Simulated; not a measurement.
Geometry optimisation: input, command and trajectory.

```yaml
crystal:
  lattice:
    - [3.9903938805, 0.0, 0.0]
    - [-1.9951969402, 3.4557824716, 0.0]
    - [0.0, 0.0, 4.8247401887]
  atoms:
    - { symbol: Ga, position: [0.0, 0.0, 0.0] }
    - { symbol: Ga, position: [0.3333333333, 0.6666666667, 0.6396815943] }
    - { symbol: Ga, position: [0.6666666667, 0.3333333333, 0.3603184057] }
    - { symbol: Ni, position: [0.3333333333, 0.6666666667, 0.1422856198] }
    - { symbol: Ni, position: [0.6666666667, 0.3333333333, 0.8577143802] }
basis:
  ecutwfc: 420
kpoints:
  mp_grid: { grid: [12, 12, 8] }
hamiltonian:
  xc: pbe
scf:
  occupations: { method: gaussian, width: 0.1 }
output:
  forces: true
  stress: true
  eigenvalues: true
relax:
  adjacent_minimum: "off"
  f_tol: 0.01
  max_steps: 30
  cell: { stress_tol: 0.1, fix: [volume] }
```

```bash
dft run input.yaml --threads 1 --pin off --max-ram 2560MiB --backend cpu --events-out ev --progress --plain --runs-dir out
```

Method: DFT PBE, scalar-relativistic, plane waves, PAW.

The volume is held at 0.94 times that of the relaxed cell.

Of 4 frames 3 are shown, positions in Å and forces in eV/Å; the SCF threshold varies from step to step. Steps run on the plane waves of an earlier cell, with a Pulay correction in the pressure. The basis is chosen afresh for the last frame, the zero of the energies, and at times for earlier ones too; energy and pressure step there, also at an unchanged geometry. Spin polarisation was left out; whether the Ni atoms would carry moments isn't shown by this run.

```xyz
5
Lattice="3.9904 0.0000 0.0000 -1.9952 3.4558 0.0000 0.0000 0.0000 4.8247" Properties=species:S:1:pos:R:3:forces:R:3 pbc="T T T" step=1 free_energy_over_end_meV_per_atom=0.08 pressure_GPa=8.94
Ga    0.0000    0.0000    0.0000    0.0000    0.0000    0.0000
Ga    0.0000    2.3039    3.0863    0.0000    0.0000   -0.0274
Ga    1.9952    1.1519    1.7384    0.0000    0.0000    0.0274
Ni    0.0000    2.3039    0.6865    0.0000    0.0000    0.0503
Ni    1.9952    1.1519    4.1382    0.0000    0.0000   -0.0503
5
Lattice="3.9888 0.0000 0.0000 -1.9944 3.4544 0.0000 0.0000 0.0000 4.8285" Properties=species:S:1:pos:R:3:forces:R:3 pbc="T T T" step=2 free_energy_over_end_meV_per_atom=0.03 pressure_GPa=8.91
Ga    0.0000    0.0000    0.0000    0.0000    0.0000    0.0000
Ga    0.0000    2.3030    3.0884    0.0000    0.0000   -0.0144
Ga    1.9944    1.1515    1.7401    0.0000    0.0000    0.0144
Ni    0.0000    2.3030    0.6887    0.0000    0.0000    0.0317
Ni    1.9944    1.1515    4.1398    0.0000    0.0000   -0.0317
5
Lattice="3.9870 0.0000 0.0000 -1.9935 3.4529 0.0000 0.0000 0.0000 4.8329" Properties=species:S:1:pos:R:3:forces:R:3 pbc="T T T" step=4 free_energy_over_end_meV_per_atom=0.00 pressure_GPa=8.88
Ga    0.0000    0.0000    0.0000    0.0000    0.0000    0.0000
Ga    0.0000    2.3019    3.0912    0.0000    0.0000    0.0014
Ga    1.9935    1.1510    1.7417    0.0000    0.0000   -0.0014
Ni    0.0000    2.3019    0.6921    0.0000    0.0000   -0.0003
Ni    1.9935    1.1510    4.1407    0.0000    0.0000    0.0003
```

The run took 77 s on 1 thread of Arm Neoverse V2, on a shared host, peak memory 0.56 GiB.